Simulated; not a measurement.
# NbRu (P4/mmm): a series of runs

One crystal, NbRu, is run at these levels: PBE, LDA, PBEsol; tasks: band structure.

Everything below comes from runs of the program. Logs are shortened: lines on timing, memory, paths and dates and some standing lists are left out, and cuts for length are marked.

**1. The structure**

It takes space group P4/mmm (No. 123, tetragonal). Conventional cell: a = 3.000 Å, b = 3.000 Å, c = 3.380 Å, α = 90.00°, β = 90.00°, γ = 90.00°. Around Ru (site symmetry 4/mmm) lie 8 Nb at 2.71 Å and 4 Ru at 3.00 Å. Nb (site symmetry 4/mmm) has 8 Ru at 2.71 Å and 4 Nb at 3.00 Å as nearest neighbours.

**2. Band structure, PBE**

input.yaml

```yaml
crystal:
  lattice:
    - [3.0, 0.0, 0.0]
    - [0.0, 3.0, 0.0]
    - [0.0, 0.0, 3.38]
  atoms:
    - { symbol: Ru, position: [0.5, 0.5, 0.5] }
    - { symbol: Nb, position: [0.0, 0.0, 0.0] }
kpoints:
  mp_grid: { grid: [9, 9, 8] }
  band_path:
    path:
      - [0.0, 0.0, 0.0]
      - [0.0, 0.5, 0.0]
      - [0.5, 0.5, 0.0]
      - [0.0, 0.0, 0.0]
      - [0.0, 0.0, 0.5]
      - [0.0, 0.5, 0.5]
      - [0.5, 0.5, 0.5]
      - [0.0, 0.0, 0.5]
    npoints: 6
scf:
  occupations: { method: fermi_dirac, width: 0.05 }
hamiltonian:
  xc: pbe
  pseudopotentials: { kind: all_electron, lapw: { basis_error: 0.001 } }
output:
  forces: true
  stress: true
  eigenvalues: true
```

Potentials or basis: all-electron LAPW, scalar-relativistic.

The run is started by

```
$ dft run input.yaml --threads 1 --pin off --max-ram 3072MiB --backend cpu --events-out ev --progress --plain --runs-dir out
```

The program printed:

```text
Warning: RAYON_NUM_THREADS=1 ignored (pool sized by the plan → 1); use --threads N
LAPW: plane waves up to 8.201 Å⁻¹, error target 1.0e-3 eV per atom; small_component_spin mean_spin; Nb in spheres of 1.330 Å, 29 of its electrons in bands, Dirac shells []; Ru in spheres of 1.383 Å, 26 of its electrons in bands, Dirac shells [] (how accurate: hamiltonian.pseudopotentials.lapw.basis_error, Limitations)
Engine: dft, x86_64-unknown-linux-gnu
Pseudopotentials: kind: all_electron
Pseudopotential: Ru, LAPW, valence charge 26, lapw/all_electron/scalar/gaussian/Ru, Koelling and Harmon's equation, gaussian nucleus
Pseudopotential: Nb, LAPW, valence charge 29, lapw/all_electron/scalar/gaussian/Nb, Koelling and Harmon's equation, gaussian nucleus
Functional definition: PBE
  parameter kappa = 0.804
  parameter beta = 0.06672455060314922
  exchange = pbe_x(kappa = kappa, mu = beta*pi^2/3)
  correlation = pbe_c(beta = beta)
Crystal: 2 atoms, lattice volume = 30.420 Å³
Basis set: ecut = 256.2271743012158 eV, 277 PW (Γ), exchange–correlation at level 2
Bands: 33, of which v1, the nominal top of the filled ones, is band 28 counted from 1 (27 counted from 0)
Symmetry: 16 space group operations
Space group: P4/mmm (ITA 123), of the structure as read, at distance tolerance 3.1e-5 Å
k-points: 75 of 648
Non-local potential: Ru, projectors of the file, none
Non-local potential: Nb, projectors of the file, none
Initial density: superposition of atomic densities (chi_scale 0.1, normalization cell, long waves kept (reshape's long-wave potential 0.00 eV rms))
Initial wavefunctions: plane waves of lowest kinetic energy (no species holds an atomic orbital)
Functional: x = pbe(κ = 0.804, μ = 0.2195149727645171), c = pbe(β = 0.06672455060314922)
iter 1 solved again at ethr=1.61e-3 eV; its pass at ethr=1.00e-1 eV (dr2=8.86e-1 eV) is discarded
SCF iter   1: F=—  HF=-227242.264952 eV  |F-HF|=—  |Δ(HF+E_count)|=         —  Δρ=5.41e-2  dr2=8.87e-1  ethr=1.61e-3  ⟨swp⟩=2.0  Hψ=15434  notcnv=0
preconditioner: auto → Kerker (q_TF=auto, 3.011 Å⁻¹)  [metal: Δε(μ)=0.022 eV  Ē_g=6.590 eV  σ=0.050 eV  W_gap=0.11  n_scr=18 (ndim 8)  ℏωp=24.3 eV  f_vac=0.000  D(μ)=2.80/eV (n_scr^D=28)]
SCF iter   2: F=—  HF=-227241.386903 eV  |F-HF|=—  |Δ(HF+E_count)|=   8.78e-1  Δρ=3.93e-2  dr2=8.48e-1  ethr=1.61e-3  ⟨swp⟩=2.0  Hψ=7545  notcnv=0
SCF iter   3: F=—  HF=-227241.502569 eV  |F-HF|=—  |Δ(HF+E_count)|=   1.16e-1  Δρ=3.64e-2  dr2=5.79e-1  ethr=1.54e-3  ⟨swp⟩=2.0  Hψ=6836  notcnv=0  recentre
SCF iter   4: F=—  HF=-227241.235676 eV  |F-HF|=—  |Δ(HF+E_count)|=   2.67e-1  Δρ=1.58e-2  dr2=1.24e-1  ethr=1.05e-3  ⟨swp⟩=2.0  Hψ=7060  notcnv=0
iter 5 solved again at ethr=6.41e-6 eV; its pass at ethr=2.26e-4 eV (dr2=3.52e-3 eV) is discarded
SCF iter   5: F=—  HF=-227241.226401 eV  |F-HF|=—  |Δ(HF+E_count)|=         —  Δρ=3.49e-3  dr2=3.52e-3  ethr=6.41e-6  ⟨swp⟩=2.0  Hψ=12360  notcnv=0
the basis was enlarged: its passes take 912.7 KiB over the memory plan, 1 of 1 planned eigensolver slots
SCF iter   6: F=—  HF=-227241.227345 eV  |F-HF|=—  |Δ(HF+E_count)|=   9.43e-4  Δρ=1.41e-3  dr2=8.84e-4  ethr=6.40e-6  ⟨swp⟩=2.0  Hψ=7434  notcnv=0
SCF iter   7: F=—  HF=-227241.227269 eV  |F-HF|=—  |Δ(HF+E_count)|=   7.51e-5  Δρ=6.48e-4  dr2=2.06e-4  ethr=1.61e-6  ⟨swp⟩=2.0  Hψ=7433  notcnv=0
SCF iter   8: F=—  HF=-227241.227247 eV  |F-HF|=—  |Δ(HF+E_count)|=   2.22e-5  Δρ=2.49e-4  dr2=3.16e-5  ethr=3.74e-7  ⟨swp⟩=2.0  Hψ=7434  notcnv=0
SCF iter   9: F=—  HF=-227241.227243 eV  |F-HF|=—  |Δ(HF+E_count)|=   4.54e-6  Δρ=2.81e-5  dr2=2.56e-7  ethr=5.75e-8  ⟨swp⟩=2.0  Hψ=7434  notcnv=0
SCF iter  10: F=-227241.227243 eV  HF=-227241.227243 eV  |F-HF|=1.08e-8  |Δ(HF+E_count)|=   9.17e-9  Δρ=1.08e-5  dr2=4.16e-8  ethr=4.65e-10  ⟨swp⟩=2.0  Hψ=7434  notcnv=0
SCF 1 converged in 10 iterations: F = -227241.227243 eV  dr2 = 4.16e-8
NSCF: frozen V_eff on 43 k-points
SCF converged after 10 iterations
Free energy (F): -227241.227243 eV
Harris-Foulkes:  -227241.227243 eV  (|F-HF|=1.08e-8)
Internal energy: -227241.202087 eV  (E = F + TS)
E sigma→0 (E₀):  -227241.214665 eV
Entropy (-TS):   -0.025156 eV (-12.578 meV/atom)
Fermi energy:    23.983643 eV
--- Per-component energies (eV) ---
  E_band       = -6111.731308
  E_kinetic    = 235760.034208
  E_xc         = -6883.003343
  E_electrostatic = -456118.232953  (all electrons and nuclei)
  E_smearing   = -0.025156  (= −TS)
  E_closure    = 0.000000  (closes the sum)
  E_atoms      = -227221.492013  (free atoms, spherical and without spin; not in F)
  Σ components = -227241.227243   (vs F -227241.227243, Δ=0.00e0)
  Basis errors (estimates in eV, not in F): energy 2.4e-4 per atom: plane waves 1.9e-4 (1.0e-4 summed), levels above the bands 6.1e-81, relativity 6.0e-8, radial functions 4.2e-5, core shells 9.8e-7; eigenvalues (radial functions only) 1.7e-6; not estimated: angular momenta, meshes, grids; target (lapw.basis_error) 1.0e-3; muffin-tin radii Nb 1.330 Å, Ru 1.383 Å
--- Forces (eV/Å), atoms counted from 1 ---
  atom   1  Ru     0.00000000     0.00000000     0.00000000
  atom   2  Nb    -0.00000000     0.00000000     0.00000000
  max |Σ_I F_I| component: 4.19e-31 eV/Å
--- Stress (GPa, compression-positive) ---
       13.635457       0.000000       0.000000
        0.000000      13.635457       0.000000
        0.000000       0.000000      11.526894
  P = ⅓ Tr σ = 12.9326 GPa (129.326 kbar)
--- Band table (eV; the first three rows and the last of 75) ---
  k-point 0: bands = ["-319.5380", "-319.5380", "-319.5373", "-245.6689", "-245.6445", "-245.6317", "-245.6317", "-245.6023", "-169.1305", "-169.1270", "-169.1215", "-169.1174", "-169.1174", "-48.8765", "-31.2944", "-18.9203", "-18.8080", "-18.8080", "-7.2654", "-7.0686", "-7.0686", "16.4984", "18.0480", "18.3188", "21.6062", "21.6062", "22.6273", "24.2310", "25.7024", "27.8108", "28.0076", "28.0076", "30.9432"]
  k-point 1: bands = ["-319.5380", "-319.5380", "-319.5373", "-245.6689", "-245.6445", "-245.6317", "-245.6317", "-245.6023", "-169.1305", "-169.1270", "-169.1215", "-169.1174", "-169.1174", "-48.8759", "-31.2938", "-18.9238", "-18.8066", "-18.8066", "-7.3042", "-7.0705", "-7.0705", "16.7962", "18.2689", "18.4644", "21.6677", "21.6677", "22.7095", "23.8853", "25.6504", "27.3601", "27.3601", "27.6428", "30.1738"]
  k-point 2: bands = ["-319.5380", "-319.5380", "-319.5373", "-245.6689", "-245.6445", "-245.6317", "-245.6317", "-245.6023", "-169.1305", "-169.1270", "-169.1215", "-169.1174", "-169.1174", "-48.8747", "-31.2922", "-18.9321", "-18.8031", "-18.8031", "-7.3967", "-7.0751", "-7.0751", "17.6188", "18.8430", "18.8890", "21.8561", "21.8561", "22.9294", "23.0180", "25.3882", "26.1330", "26.1330", "27.2228", "28.6057"]
  k-point 74: bands = ["-319.5380", "-319.5380", "-319.5373", "-245.6689", "-245.6445", "-245.6317", "-245.6317", "-245.6023", "-169.1305", "-169.1270", "-169.1215", "-169.1174", "-169.1174", "-48.8443", "-31.1630", "-18.9677", "-18.9664", "-18.9267", "-7.6192", "-7.6158", "-7.3863", "20.2639", "20.4197", "20.8043", "21.1127", "21.3554", "21.4254", "23.6628", "24.6124", "27.1136", "28.1453", "32.2306", "33.5520"]
```

Run time: 66 s. Hardware: 1 thread of Intel Xeon at 2.50GHz (Skylake/Cascade Lake), shared host; peak memory 0.45 GiB.

Results:

```
Free energy             : -227241.2272 eV
Pressure                : 12.9 GPa
Band gap along the path : none (metal or under the smearing width)
```

Levels at the corners of the path, in eV from the Fermi level:
| point | band 24 | band 25 | band 26 | band 27 | band 28 | band 29 | band 30 | band 31 | band 32 | band 33 |
| --- | --- | --- | --- | --- | --- | --- | --- | --- | --- | --- |
| Γ | -5.66 | -2.38 | -2.38 | -1.36 | 0.25 | 1.72 | 3.83 | 4.02 | 4.02 | 6.96 |
| X | -3.57 | -2.53 | -2.14 | -1.86 | -1.14 | -0.93 | 0.25 | 1.96 | 2.17 | 5.61 |
| M | -4.68 | -4.68 | 0.54 | 1.30 | 2.15 | 2.15 | 2.87 | 4.37 | 4.37 | 4.39 |
| Γ | -5.66 | -2.38 | -2.38 | -1.36 | 0.25 | 1.72 | 3.83 | 4.02 | 4.02 | 6.96 |
| Z | -3.95 | -2.66 | -1.66 | -1.66 | -0.66 | 0.19 | 0.62 | 0.62 | 2.58 | 3.02 |
| R | -3.41 | -3.41 | -0.90 | 0.77 | 0.77 | 1.16 | 1.32 | 3.69 | 3.97 | 4.34 |
| A | -3.17 | -3.17 | -2.55 | -2.55 | -0.29 | 0.57 | 3.21 | 4.45 | 8.05 | 10.37 |
| Z | -3.95 | -2.66 | -1.66 | -1.66 | -0.66 | 0.19 | 0.62 | 0.62 | 2.58 | 3.02 |

[end of part 1 of 2]
